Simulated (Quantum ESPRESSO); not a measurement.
# HfN (Fm-3m) in Quantum ESPRESSO: notebook, part 2 of 2

Quantum ESPRESSO 7.5. Earlier steps stand in the parts before.

## 3. Phonons, LDA

Input file pw.in:

```
&CONTROL
  calculation = 'scf'
  prefix = 'pwscf'
  outdir = './tmp'
  pseudo_dir = './pseudo'
  tprnfor = .true.
  tstress = .true.
  disk_io = 'low'
/
&SYSTEM
  ibrav = 0
  nat = 2
  ntyp = 2
  ecutwfc = 84
  nbnd = 15
  occupations = 'smearing'
  smearing = 'mv'
  degauss = 0.01469973
/
&ELECTRONS
  conv_thr = 4d-10
  electron_maxstep = 120
  mixing_beta = 0.5
/
ATOMIC_SPECIES
Hf   178.4900 Hf.upf
N     14.0070 N.upf
CELL_PARAMETERS angstrom
   0.0000000000    2.2560000000    2.2560000000
   2.2560000000    0.0000000000    2.2560000000
   2.2560000000    2.2560000000    0.0000000000
ATOMIC_POSITIONS crystal
Hf     0.0000000000    0.0000000000    0.0000000000
N      0.5000000000    0.5000000000    0.5000000000
K_POINTS automatic
8 8 8 0 0 0
```

Input file relax.in:

```
&CONTROL
  calculation = 'vc-relax'
  prefix = 'pwscf'
  outdir = './tmp'
  pseudo_dir = './pseudo'
  tprnfor = .true.
  tstress = .true.
  disk_io = 'low'
  nstep = 40
  forc_conv_thr = 0.0001
  etot_conv_thr = 1d-06
/
&SYSTEM
  ibrav = 0
  nat = 2
  ntyp = 2
  ecutwfc = 84
  nbnd = 15
  occupations = 'smearing'
  smearing = 'mv'
  degauss = 0.01469973
/
&ELECTRONS
  conv_thr = 4d-10
  electron_maxstep = 120
  mixing_beta = 0.5
/
&IONS
  ion_dynamics = 'bfgs'
/
&CELL
  cell_dynamics = 'bfgs'
  press = 0
  press_conv_thr = 0.2
/
ATOMIC_SPECIES
Hf   178.4900 Hf.upf
N     14.0070 N.upf
CELL_PARAMETERS angstrom
   0.0000000000    2.2560000000    2.2560000000
   2.2560000000    0.0000000000    2.2560000000
   2.2560000000    2.2560000000    0.0000000000
ATOMIC_POSITIONS crystal
Hf     0.0000000000    0.0000000000    0.0000000000
N      0.5000000000    0.5000000000    0.5000000000
K_POINTS automatic
8 8 8 0 0 0
```

Input file scf2.in:

```
&CONTROL
  calculation = 'scf'
  prefix = 'pwscf'
  outdir = './tmp'
  pseudo_dir = './pseudo'
  tprnfor = .true.
  tstress = .true.
  disk_io = 'low'
/
&SYSTEM
  ibrav = 0
  nat = 2
  ntyp = 2
  ecutwfc = 84
  nbnd = 15
  occupations = 'smearing'
  smearing = 'mv'
  degauss = 0.01469973
/
&ELECTRONS
  conv_thr = 1d-13
  electron_maxstep = 120
  mixing_beta = 0.5
  startingpot = 'file'
  startingwfc = 'file'
/
ATOMIC_SPECIES
Hf   178.4900 Hf.upf
N     14.0070 N.upf
CELL_PARAMETERS angstrom
   0.0000000000    2.2239623702    2.2239623702
   2.2239623702    0.0000000000    2.2239623702
   2.2239623702    2.2239623702    0.0000000000
ATOMIC_POSITIONS crystal
Hf     0.0000000000    0.0000000000    0.0000000000
N      0.5000000000    0.5000000000    0.5000000000
K_POINTS automatic
8 8 8 0 0 0
```

Input file ph.in:

```
phonons of HfN
&INPUTPH
  prefix = 'pwscf'
  outdir = './tmp'
  tr2_ph = 1d-18
  fildyn = 'dyn'
  niter_ph = 90
  alpha_mix(1) = 0.4
/
0.0000000000 0.0000000000 0.0000000000
```

Input file dynmat.in:

```
&INPUT
  fildyn = 'dyn'
  asr = 'crystal'
  filout = 'dynmat.disp'
  fileig = 'dynmat.eig'
/
```

Potentials or basis: PseudoDojo 0.4.1 SR LDA standard.

Launch:

```
> OMP_NUM_THREADS=1 pw.x -in pw.in > pw.out
> OMP_NUM_THREADS=1 pw.x -in relax.in > relax.out
> OMP_NUM_THREADS=1 pw.x -in scf2.in > scf2.out
> OMP_NUM_THREADS=1 ph.x -in ph.in > ph.out
> OMP_NUM_THREADS=1 dynmat.x -in dynmat.in > dynmat.out
```

pw.out:

```text
This program is part of the open-source Quantum ESPRESSO suite
     for quantum simulation of materials; please cite
[... 9 lines left out ...]
     --------------------
     sticks:   dense  smooth     PW     G-vecs:    dense   smooth      PW
     Sum         847     847    253                16145    16145    2733

     Using Slab Decomposition

     bravais-lattice index     =            0
     lattice parameter (alat)  =       6.0291  a.u.
     unit-cell volume          =     154.9687 (a.u.)^3
     number of atoms/cell      =            2
     number of atomic types    =            2
     number of electrons       =        17.00
     number of Kohn-Sham states=           15
     kinetic-energy cutoff     =      84.0000  Ry
     charge density cutoff     =     336.0000  Ry
     scf convergence threshold =      4.0E-10
     mixing beta               =       0.5000
     number of iterations used =            8  plain     mixing
     Exchange-correlation= SLA  PW   NOGX NOGC
                           (   1   4   0   0   0   0   0)

     celldm(1)=   6.029107  celldm(2)=   0.000000  celldm(3)=   0.000000
     celldm(4)=   0.000000  celldm(5)=   0.000000  celldm(6)=   0.000000

     crystal axes: (cart. coord. in units of alat)
               a(1) = (   0.000000   0.707107   0.707107 )
               a(2) = (   0.707107   0.000000   0.707107 )
               a(3) = (   0.707107   0.707107   0.000000 )

     reciprocal axes: (cart. coord. in units 2 pi/alat)
               b(1) = ( -0.707107  0.707107  0.707107 )
               b(2) = (  0.707107 -0.707107  0.707107 )
               b(3) = (  0.707107  0.707107 -0.707107 )

     PseudoPot. # 1 for Hf read from file:
     Hf.upf
     Pseudo is Norm-conserving + core correction, Zval = 12.0
     Generated using ONCVPSP code by D. R. Hamann
     Using radial grid of 1618 points,  8 beta functions with:
                l(1) =   0
                l(2) =   0
                l(3) =   1
                l(4) =   1
                l(5) =   2
                l(6) =   2
                l(7) =   3
                l(8) =   3

     PseudoPot. # 2 for N  read from file:
     N.upf
     Pseudo is Norm-conserving + core correction, Zval =  5.0
     Generated using ONCVPSP code by D. R. Hamann
     Using radial grid of 1058 points,  4 beta functions with:
                l(1) =   0
                l(2) =   0
                l(3) =   1
                l(4) =   1

     atomic species   valence    mass     pseudopotential
     Hf               12.00   178.49000     Hf( 1.00)
     N                 5.00    14.00700     N ( 1.00)

     48 Sym. Ops., with inversion, found

   Cartesian axes

     site n.     atom                  positions (alat units)
         1        Hf     tau(   1) = (   0.0000000   0.0000000   0.0000000  )
         2        N      tau(   2) = (   0.7071068   0.7071068   0.7071068  )

     number of k points=    29  Marzari-Vanderbilt smearing, width (Ry)=  0.0147
                       cart. coord. in units 2pi/alat
        k(    1) = (   0.0000000   0.0000000   0.0000000), wk =   0.0039062
        k(    2) = (   0.0883883   0.0883883  -0.0883883), wk =   0.0312500
        k(    3) = (   0.1767767   0.1767767  -0.1767767), wk =   0.0312500
        k(    4) = (   0.2651650   0.2651650  -0.2651650), wk =   0.0312500
        k(    5) = (  -0.3535534  -0.3535534   0.3535534), wk =   0.0156250
        k(    6) = (   0.1767767   0.0000000   0.0000000), wk =   0.0234375
[... 21 lines left out ...]
        k(   28) = (  -0.7071068   0.1767767  -0.0000000), wk =   0.0468750
        k(   29) = (  -0.7071068   0.3535534   0.0000000), wk =   0.0234375

     Dense  grid:    16145 G-vectors     FFT dimensions: (  36,  36,  36)

     Initial potential from superposition of free atoms

     starting charge      16.9985, renormalised to      17.0000
     Starting wfcs are   14 randomized atomic wfcs +    1 random wfcs

     Self-consistent Calculation

     iteration #  1     ecut=    84.00 Ry     beta= 0.50
     Davidson diagonalization with overlap
     ethr =  1.00E-02,  avg # of iterations =  4.4

     total energy              =    -133.71603356 Ry
     estimated scf accuracy    <       0.53454894 Ry

     iteration #  2     ecut=    84.00 Ry     beta= 0.50
     Davidson diagonalization with overlap
     ethr =  3.14E-03,  avg # of iterations =  2.0
[... 57 lines left out ...]
     total energy              =    -133.92264301 Ry
     estimated scf accuracy    <          5.9E-09 Ry

     iteration # 11     ecut=    84.00 Ry     beta= 0.50
     Davidson diagonalization with overlap
     ethr =  2.16E-11,  avg # of iterations =  2.0

     End of self-consistent calculation

          k = 0.0000 0.0000 0.0000 (  1989 PWs)   bands (ev):

   -44.2444 -12.6299 -12.6299 -12.6299   1.1258  15.4522  15.4522  15.4522
    18.0176  18.0176  18.0176  20.3382  20.3382  20.3610  28.0428

          k = 0.0884 0.0884-0.0884 (  2016 PWs)   bands (ev):

   -44.2352 -12.7867 -12.6430 -12.6430   1.4865  14.1285  14.6423  14.6423
    18.3570  18.5144  18.5144  21.3644  21.4556  21.4556  29.1859

          k = 0.1768 0.1768-0.1768 (  2009 PWs)   bands (ev):
[... 6 lines left out ...]
   -44.1908 -13.4789 -12.7055 -12.7055   3.4518  10.2483  12.5109  12.5109
    20.2761  21.2496  21.2496  23.8690  26.0141  26.0141  30.7855

          k =-0.3536-0.3536 0.3536 (  2006 PWs)   bands (ev):

   -44.1815 -13.6111 -12.7182 -12.7182   3.9725   9.5036  12.2032  12.2032
    21.6704  22.0865  22.0865  22.9661  27.2486  27.2486  30.4903

          k = 0.1768 0.0000 0.0000 (  2021 PWs)   bands (ev):

   -44.2322 -12.7772 -12.6770 -12.6770   1.5745  13.3746  14.9613  14.9613
    17.2788  19.2902  19.2902  20.6011  20.7013  23.1769  29.5414

          k = 0.2652 0.0884-0.0884 (  2016 PWs)   bands (ev):

   -44.2144 -13.0400 -12.7231 -12.7040   2.2075  12.0586  13.8916  14.1980
    17.4061  20.2889  20.3987  21.9400  21.9574  25.1843  31.5094

          k = 0.3536 0.1768-0.1768 (  2008 PWs)   bands (ev):
[... 11 lines left out ...]
   -44.1816 -13.5022 -12.8278 -12.7191   3.5942  10.1219  12.3572  12.6445
    20.4331  21.2821  21.7860  24.1649  26.0850  27.2011  30.0036

          k =-0.0884-0.2652 0.2652 (  2008 PWs)   bands (ev):

   -44.1995 -13.2614 -12.8036 -12.6732   2.8597  11.1850  12.7620  13.3935
    19.2770  19.7721  21.6125  22.4159  24.7602  25.7954  31.5392

          k = 0.0000-0.1768 0.1768 (  2015 PWs)   bands (ev):

   -44.2217 -12.9622 -12.7285 -12.6415   1.9994  12.7446  13.6356  14.3145
    18.6698  18.7107  20.0239  20.9506  23.1694  23.5455  30.7486

          k = 0.3536 0.0000 0.0000 (  2020 PWs)   bands (ev):

   -44.2027 -13.0894 -12.7898 -12.7898   2.3280  11.6403  14.5971  14.5971
    15.9415  21.2964  21.6196  21.6196  21.6998  26.6893  33.0431

          k = 0.4419 0.0884-0.0884 (  2017 PWs)   bands (ev):

   -44.1848 -13.2801 -12.8605 -12.8355   2.6540  11.5013  13.6255  14.1241
    16.4059  22.3863  22.5898  22.8195  22.9661  27.4523  30.6731

          k =-0.1768-0.5303 0.5303 (  2020 PWs)   bands (ev):

   -44.1713 -13.4051 -12.9732 -12.8342   3.0447  11.3394  12.7799  13.3228
    17.7656  22.4151  22.8667  24.7498  24.7619  27.5644  28.5976

          k =-0.0884-0.4419 0.4419 (  2017 PWs)   bands (ev):

   -44.1699 -13.3951 -13.0631 -12.7867   3.3272  10.8300  12.7249  12.8134
    19.7350  21.2239  21.8844  24.2053  26.7659  28.2714  29.0628

          k = 0.0000-0.3536 0.3536 (  2017 PWs)   bands (ev):

   -44.1817 -13.3323 -12.9984 -12.7201   3.2753  10.6859  12.5242  13.1126
    20.1920  20.5880  21.6096  22.8181  26.5357  27.1755  30.0895

          k = 0.5303-0.0000 0.0000 (  2008 PWs)   bands (ev):

   -44.1732 -13.3506 -12.9013 -12.9013   2.4059  12.1565  14.6648  14.6648
    14.9303  22.1057  23.1442  23.4351  23.4351  27.4202  29.2841

          k =-0.0884-0.6187 0.6187 (  2029 PWs)   bands (ev):

   -44.1640 -13.3969 -12.9955 -12.9143   2.4687  12.6685  13.5037  14.2960
    15.9536  23.1755  23.2984  23.5807  24.3422  26.7671  28.3035

          k = 0.0000-0.5303 0.5303 (  2033 PWs)   bands (ev):

   -44.1626 -13.3080 -13.1746 -12.8674   2.8403  12.0811  12.9286  13.4668
    17.5578  22.2831  22.8519  24.4930  25.0661  27.3187  29.4930

          k =-0.7071 0.0000 0.0000 (  2044 PWs)   bands (ev):

   -44.1609 -13.4461 -12.9471 -12.9471   2.2421  13.0559  14.5690  14.7779
    14.7779  22.4873  23.9315  23.9315  24.0904  26.3554  27.4943

          k = 0.3536 0.1768 0.0000 (  2016 PWs)   bands (ev):

   -44.1965 -13.2087 -12.8515 -12.7259   2.7059  11.3329  13.2938  13.7204
    17.6339  21.2090  21.7086  22.0515  23.7384  26.6954  31.8840

          k =-0.2652-0.4419 0.6187 (  2016 PWs)   bands (ev):

   -44.1786 -13.3818 -12.9417 -12.7734   3.1987  10.8690  12.6770  13.1205
    18.6594  21.9047  22.1552  23.4220  25.6744  27.5490  29.5884

          k =-0.1768-0.3536 0.5303 (  2010 PWs)   bands (ev):
[... 6 lines left out ...]
   -44.1713 -13.3482 -12.9728 -12.8806   2.7339  11.8913  13.4525  13.4922
    16.9535  22.4454  23.0067  23.2927  24.7296  27.5646  29.0145

          k =-0.0884-0.4419 0.6187 (  2017 PWs)   bands (ev):

   -44.1639 -13.3251 -13.1072 -12.9024   2.9310  11.9071  12.8984  13.1974
    18.2449  21.1478  23.5199  24.1571  25.1367  28.0562  29.4477

          k = 0.0000-0.3536 0.5303 (  2014 PWs)   bands (ev):

   -44.1669 -13.3045 -13.1425 -12.8459   3.1376  11.3212  12.8463  12.9687
    19.7418  20.0953  22.9535  23.7207  26.0774  28.9182  29.5072

          k =-0.7071 0.1768-0.0000 (  2020 PWs)   bands (ev):

   -44.1609 -13.3753 -13.0226 -12.9659   2.5498  12.9827  13.3864  13.4359
    16.7704  22.3895  23.3629  23.9395  24.8169  26.8381  28.6999

          k =-0.7071 0.3536 0.0000 (  1984 PWs)   bands (ev):

   -44.1608 -13.2014 -13.2014 -12.9847   2.8950  12.2442  12.9745  12.9745
    19.5369  19.5369  23.9476  24.0206  24.5494  28.8055  30.9530

     the Fermi energy is    18.4151 ev

!    total energy              =    -133.92264301 Ry
     estimated scf accuracy    <          2.3E-10 Ry
     smearing contrib. (-TS)   =      -0.00029652 Ry
     internal energy E=F+TS    =    -133.92234649 Ry

     The total energy is F=E-TS. E is the sum of the following terms:
     one-electron contribution =      -6.70328987 Ry
     hartree contribution      =      13.53908617 Ry
     xc contribution           =     -34.54626741 Ry
     ewald contribution        =    -106.21187538 Ry

     convergence has been achieved in  11 iterations

     Forces acting on atoms (cartesian axes, Ry/au):

     atom    1 type  1   force =    -0.00000000    0.00000000    0.00000000
     atom    2 type  2   force =    -0.00000000   -0.00000000    0.00000000

     Total force =     0.000000     Total SCF correction =     0.000000

     Computing stress (Cartesian axis) and pressure

          total   stress  (Ry/bohr**3)                   (kbar)     P=     -121.48
  -0.00082580   0.00000000  -0.00000000         -121.48        0.00       -0.00
   0.00000000  -0.00082580   0.00000000            0.00     -121.48        0.00
   0.00000000  -0.00000000  -0.00082580            0.00       -0.00     -121.48

=------------------------------------------------------------------------------=
   JOB DONE.
=------------------------------------------------------------------------------=
```

Results:

```
Free energy                            : -1822.1483 eV
Relaxed volume                         : 11.00 Å³/atom
Relaxed cell                           : a = 3.145 Å, b = 3.145 Å, c = 3.145 Å, α = 60.00°, β = 60.00°, γ = 60.00°
Space group after relaxing (to 0.05 Å) : Fm-3m (No. 225)
Pressure after relaxing                : 0.0 GPa
Band gap on the k mesh                 : none (metal or under the smearing width)
Highest phonon frequency at Γ          : 526 cm⁻¹
```

The path:
```csv
step,energy change (eV),largest force (eV/Å),pressure (GPa),volume (Å³)
1,0.0000,0.0000,-12.15,22.96
2,-0.0295,0.0000,6.39,21.57
3,-0.0379,0.0000,-0.44,22.03
4,-0.0379,0.0000,-0.01,22.00
5,-0.0379,0.0000,0.01,22.00
```

Final structure:
```cif
data_structure
_symmetry_space_group_name_H-M 'P 1'
_symmetry_Int_Tables_number 1
_cell_length_a 3.1452
_cell_length_b 3.1452
_cell_length_c 3.1452
_cell_angle_alpha 60.000
_cell_angle_beta 60.000
_cell_angle_gamma 60.000
_cell_volume 22.00
loop_
_atom_site_label
_atom_site_type_symbol
_atom_site_fract_x
_atom_site_fract_y
_atom_site_fract_z
_atom_site_occupancy
Hf1 Hf 0.00000 0.00000 0.00000 1
N1 N 0.50000 0.50000 0.50000 1
```

Phonon frequencies in cm⁻¹ (negative: imaginary):
| q point | frequencies |
| --- | --- |
| (0.000, 0.000, 0.000) | 1 1 1 526 526 526 |

Optical modes at Γ, degenerate ones joined:
| cm⁻¹ | components | symmetry | active in |
| --- | --- | --- | --- |
| 526 | 3 | T1u | IR |

Caveat: the mesh is thin for the phonons of a metal. Spin-orbit coupling is left out, which matters for the levels of Hf.
